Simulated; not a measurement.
# SrFeO3 (Pm-3m): settings compared, part 2 of 2

## (5) Band structure, RPBE, collinear spin, ferromagnetic start

input.yaml

```yaml
crystal:
  lattice:
    - [3.8288137933, 0.0, 0.0]
    - [0.0, 3.8288137933, 0.0]
    - [0.0, 0.0, 3.8288137933]
  atoms:
    - { symbol: Sr, position: [0.0, 0.0, 0.0] }
    - { symbol: Fe, position: [0.5, 0.5, 0.5], spin: 3.0 }
    - { symbol: O, position: [0.5, 0.5, 0.0] }
    - { symbol: O, position: [0.5, 0.0, 0.5] }
    - { symbol: O, position: [0.0, 0.5, 0.5] }
hamiltonian:
  xc: rpbe
  pseudopotentials: { kind: paw }
magnetization:
  spin_polarized: true
kpoints:
  mp_grid: { grid: [5, 5, 5] }
  band_path:
    path:
      - [[0.0, 0.0, 0.0], [0.0, 0.5, 0.0], [0.5, 0.5, 0.0], [0.0, 0.0, 0.0], [0.5, 0.5, 0.5], [0.0, 0.5, 0.0]]
      - [[0.5, 0.5, 0.0], [0.5, 0.5, 0.5]]
    npoints: 14
scf:
  occupations: { method: fermi_dirac, width: 0.05 }
  n_extra_bands: 12
output:
  forces: true
  stress: true
  eigenvalues: true
  fatbands: false
  write_density: true
  write_potential: true
  elf: true
  volumetric_format: npy
```

Potentials or basis: built-in PAW.

The run is started by

```console
dft run input.yaml --threads 2 --pin off --max-ram 5632MiB --backend cpu --events-out ev --progress --plain --runs-dir out
```

Log:

```text
Warning: RAYON_NUM_THREADS=2 ignored (pool sized by the plan → 2); use --threads N
scf.n_extra_bands = 12 over 22 filled bands (N_el = 44.0): the run solves 34 bands
Engine: dft, aarch64-unknown-linux-gnu
Pseudopotentials: kind: paw
Pseudopotential: Sr, paw, valence charge 10, recommended cutoff 420 eV (normal), Sr.paw
Pseudopotential: Fe, paw, valence charge 16, recommended cutoff 420 eV (normal), Fe.paw
Pseudopotential: O, paw, valence charge 6, recommended cutoff 420 eV (normal), O.paw
Functional definition: RPBE
  parameter kappa = 0.804
  parameter beta = 0.06672455060314922
  exchange = rpbe_x(kappa = kappa, mu = beta*pi^2/3)
  correlation = pbe_c(beta = beta)
Crystal: 5 atoms, lattice volume = 56.130 Å³
Basis set: ecut = 420 eV, 1045 PW (Γ), exchange–correlation on 54×54×54 points (8 copies of the dense FFT grid, shifted against one another)
Bands: 34, of which v1, the nominal top of the filled ones, is band 22 counted from 1 (21 counted from 0)
Symmetry: 48 space group operations
Space group: Pm-3m (ITA 221), of the structure as read, at distance tolerance 3.8e-5 Å
Magnetic group: BNS 221.92 (UNI 1594), of the structure as read, at distance tolerance 3.8e-5 Å
[... 53 lines left out ...]
  E_paw        = -4545.202060  (= ΣΔE_a)
  E_vpaw       = -434.429217  (= ΣTr[D̂ρ^β])
  E_aug_tail   = 0.008517  (compensation charges beyond the density's cutoff)
  E_ewald      = -3693.007883
  E_core_change = -0.177702  (= ΣΔE_core)
  E_smearing   = -0.021169  (= −TS)
  E_closure    = -0.000000  (closes the sum)
  Σ components = -9746.078120   (vs F -9746.078120, Δ=0.00e0)
--- Forces (eV/Å), atoms counted from 1 ---
  atom   1  Sr    -0.00000000     0.00000000    -0.00000000
  atom   2  Fe     0.00000000     0.00000000     0.00000000
  atom   3  O      0.00000000    -0.00000000     0.00000000
  atom   4  O      0.00000000    -0.00000000     0.00000000
  atom   5  O      0.00000000     0.00000000     0.00000000
  max |Σ_I F_I| component: 9.03e-29 eV/Å
--- Stress (GPa, compression-positive) ---
        5.405830       0.000000      -0.000000
        0.000000       5.405830       0.000000
        0.000000       0.000000       5.405830
  P = ⅓ Tr σ = 5.4058 GPa (54.058 kbar)
--- Band table (eV; the first three rows and the last of 20) ---
  k-point 0 ↑: bands = ["-78.9549", "-44.8725", "-44.8725", "-44.8725", "-21.8594", "-7.7153", "-6.2307", "-6.2307", "-3.8682", "-3.8682", "-3.8682", "6.6226", "6.6226", "6.6226", "7.6743", "7.6743", "7.6743", "9.1743", "9.1743", "9.1743", "9.1938", "9.1938", "9.9572", "9.9572", "9.9572", "16.3917", "16.3917", "17.4860", "19.0179", "19.0179", "19.0179", "22.1576", "27.9819", "27.9819"]
  k-point 1 ↑: bands = ["-78.9549", "-44.8731", "-44.8724", "-44.8724", "-21.8485", "-7.7013", "-6.3494", "-6.2160", "-3.8437", "-3.8437", "-3.6517", "5.8035", "6.5801", "6.5801", "7.3257", "7.3257", "7.6832", "8.5866", "8.8687", "9.1994", "9.3765", "9.3765", "10.0158", "10.0158", "10.8932", "17.0394", "17.0431", "18.3833", "19.0702", "19.5329", "19.5329", "22.7253", "27.3648", "27.8731"]
  k-point 2 ↑: bands = ["-78.9549", "-44.8742", "-44.8723", "-44.8723", "-21.8308", "-7.7334", "-6.4166", "-6.1922", "-3.8034", "-3.8034", "-3.3673", "4.8324", "6.5796", "6.5796", "6.8260", "6.8260", "7.6976", "7.9558", "8.4486", "9.2007", "9.4484", "9.4484", "10.2579", "10.2579", "11.7568", "18.1076", "18.3166", "19.1607", "20.4260", "20.4260", "20.5403", "23.5553", "24.6638", "27.6638"]
  k-point 9 ↓: bands = ["-75.7705", "-41.7553", "-41.7553", "-41.7553", "-21.7764", "-6.4775", "-6.1990", "-6.1990", "-4.0598", "-4.0598", "-3.8878", "4.5780", "5.9608", "5.9608", "6.7139", "6.9159", "6.9159", "10.4139", "10.4139", "10.5850", "12.4109", "12.4424", "12.4424", "15.2208", "15.2208", "18.3947", "18.4904", "18.4904", "20.6135", "20.6135", "22.3080", "25.2780", "26.0753", "26.0753"]
```

bands.tsv:

```text
[... 103 lines left out ...]
```

rho_z.tsv:

```text
# z_ang	rho[e/angstrom^3]	rho_spin[e/angstrom^3]
# format = dft-planar-average/11
# lattice	3.828813793	0.000000000	0.000000000
# lattice	0.000000000	3.828813793	0.000000000
# lattice	0.000000000	0.000000000	3.828813793
# sites	5
# site	38	0.000000000	0.000000000	0.000000000
# site	26	1.914406897	1.914406897	1.914406897
# site	8	1.914406897	1.914406897	0.000000000
# site	8	1.914406897	0.000000000	1.914406897
# site	8	0.000000000	1.914406897	1.914406897
0.000000	9.170179e-1	2.435764e-2
0.141808	8.735648e-1	1.836347e-2
0.283616	7.577802e-1	7.892449e-3
0.425424	6.015941e-1	1.572588e-3
0.567232	4.443231e-1	-8.501326e-4
0.709040	3.200661e-1	-8.779963e-4
[... 19 lines left out ...]
3.545198	7.577802e-1	7.892449e-3
3.687006	8.735648e-1	1.836347e-2
```

Run time: 6.3 s. Hardware: 2 threads of Arm Neoverse V1, shared host; peak memory 0.4 GiB.

What came out:

```yaml
Free_energy: -9746.0781 eV
Pressure: 5.4 GPa
Band_gap_on_the_k_mesh: none (metal or under the smearing width)
Net_moment: 3.11 μB per cell
Absolute_moment: 3.27 μB per cell
Site_moments: Sr +0.01; Fe +2.48; O +0.11 μB
```

Levels at the corners of the path, in eV from the Fermi level:
Spin up:
```csv
point,band 22,band 23,band 24,band 25,band 26,band 27
Γ,-2.23,-1.47,-1.47,-1.47,4.97,4.97
X,-1.98,-1.12,-1.12,0.45,6.87,7.15
M,-1.38,-1.16,-1.04,2.65,7.60,7.83
Γ,-2.23,-1.47,-1.47,-1.47,4.97,4.97
R,-1.07,-1.07,2.65,2.65,6.54,6.54
X,-1.98,-1.12,-1.12,0.45,6.87,7.15
M,-1.38,-1.16,-1.04,2.65,7.60,7.83
R,-1.07,-1.07,2.65,2.65,6.54,6.54
```
Spin down:
```csv
point,band 17,band 18,band 19,band 20,band 21,band 22,band 23,band 24
Γ,-1.92,-1.28,-1.28,-1.28,-0.85,-0.85,-0.85,0.28
X,-3.28,-2.75,-1.80,-1.80,-0.79,0.28,0.84,0.84
M,-3.83,-2.32,-2.32,-0.80,0.76,0.76,0.91,1.13
Γ,-1.92,-1.28,-1.28,-1.28,-0.85,-0.85,-0.85,0.28
R,-4.60,-0.71,-0.71,-0.71,1.14,1.14,1.14,4.17
X,-3.28,-2.75,-1.80,-1.80,-0.79,0.28,0.84,0.84
M,-3.83,-2.32,-2.32,-0.80,0.76,0.76,0.91,1.13
R,-4.60,-0.71,-0.71,-0.71,1.14,1.14,1.14,4.17
```

Caveat: the pressure holds a Pulay correction of +0.6 GPa for the finite cutoff; a cell with one magnetic atom can't hold antiferromagnetic order, which such compounds often take; semilocal functionals often make such compounds metallic where correlation or magnetic order opens a gap, which also shifts bond lengths; the PAW data sets come from PBE, with cores solved anew for the run's functional, which leaves a small shift of forces and pressure. With open d or f shells a metallic result of RPBE can be an artefact of self-interaction; +U or a hybrid may open a gap.

## (6) Overview

```tsv
level	gap on the mesh (eV)	pressure (GPa)	moment (μB)
LDA	none	-13.1	3.09
PBE	none	0.2	3.10
PBEsol	none	-7.1	3.10
RPBE	none	5.4	3.11
```

Alike in all rows: task band structure; potentials or basis built-in PAW; spin collinear, ferromagnetic start; cell as given; k mesh 5 × 5 × 5; cutoff (eV) 420; smearing fermi-dirac 0.05 eV.

Every run on the cell as given and a fine mesh finds a metal. The pressure there spans -13.1 GPa (LDA) to 5.4 GPa (RPBE); a positive pressure means that this level wants a larger cell, a negative one a smaller.

Caveats: a cell with one magnetic atom can't hold antiferromagnetic order, which such compounds often take; semilocal functionals often make such compounds metallic where correlation or magnetic order opens a gap, which also shifts bond lengths; the PAW data sets come from PBE, with cores solved anew for the run's functional, which leaves a small shift of forces and pressure (some runs).

Absolute energies hang on the potentials; compare differences alone.
